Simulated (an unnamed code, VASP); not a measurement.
## CuO (Tenorite) in VASP and in the unnamed code

INCAR

```
PREC = Accurate
ENCUT = 520
EDIFF = 1E-6
ISMEAR = -1
SIGMA = 0.05
LREAL = F
LASPH = T
NELM = 80
ALGO = Normal
ISIF = 2
LWAVE = F
LCHARG = T
GGA = CA
LELF = T
LVHAR = T
NBANDS = 25
```

File KPOINTS:

```
Automatic mesh
0
Gamma
  10 10 5
```

The input POSCAR:

```
CuO
1.0
    2.3601779360     -1.7247473506      0.0000000000
    2.3601779360      1.7247473506      0.0000000000
   -0.8662535568      0.0000000000      5.0929435705
Cu O
2 2
Direct
    0.4968000000      0.0032000000      0.5000000000
    0.0032000000      0.4968000000      0.0000000000
    0.4056000000      0.5714000000      0.7537000000
    0.5714000000      0.4056000000      0.2537000000
```

The input input.yaml:

```yaml
crystal:
  lattice:
    - [2.360177936, -1.7247473506, 0.0]
    - [2.360177936, 1.7247473506, 0.0]
    - [-0.8662535568, 0.0, 5.0929435705]
  atoms:
    - { symbol: Cu, position: [0.4968, 0.0032, 0.5] }
    - { symbol: Cu, position: [0.0032, 0.4968, 0.0] }
    - { symbol: O, position: [0.4056, 0.5714, 0.7537] }
    - { symbol: O, position: [0.5714, 0.4056, 0.2537] }
kpoints:
  mp_grid: { grid: [10, 10, 5] }
scf:
  occupations: { method: fermi_dirac, width: 0.05 }
hamiltonian:
  xc: lda
  pseudopotentials: { kind: all_electron, lapw: { basis_error: 0.002 } }
output:
  forces: true
  stress: true
  eigenvalues: true
```

Change from the starting cell: volume scaled by 1.02.

Alike in both runs: task single point; functional LDA; k mesh 10 × 10 × 5; occupations fermi-dirac, width 0.05 eV; no spin polarisation.

|  | VASP | unnamed code |
| --- | --- | --- |
| version | VASP 6.6.1 | unnamed code |
| potentials or method | VASP PAW LDA potentials, release 64 (Cu, O) | all-electron LAPW, scalar-relativistic |
| plane-wave cutoff (eV) | 520 | see its input |

|  | VASP | unnamed code | unnamed code less VASP |
| --- | --- | --- | --- |
| gap on the k mesh at the Fermi level (eV) | none | none | - |
| pressure (GPa) | -11.9 | -12.5 | -0.60 |
| largest component of the traceless stress (GPa) | 3.99 | 4.30 | +0.307 |
| rms of the force components (eV/Å) | 0.412 | 0.410 | -0.0014 |

Atom by atom the forces differ by 0.019 eV/Å (rms over components). A gap of «none» marks a metal or a gap that the smearing closes. The unnamed code ran all-electron here, so the differences hold the error of VASP's frozen core and of both bases.

Caveats: the run has no spin polarisation; semilocal functionals often make such compounds metallic where correlation or magnetic order opens a gap, which also shifts bond lengths.

How long it took:

- unnamed code: 100 s of wall time on 2 threads of an AMD EPYC 7R43 (Zen 3), started by `dft run input.yaml --threads 2 --pin off --max-ram 6144MiB --backend cpu --events-out ev --progress --plain --runs-dir out`.

Each run was timed once on a host shared with other jobs, which can slow it. A time includes anything else that the run computed. The unnamed code was a development build. These times show the scale of the cost.
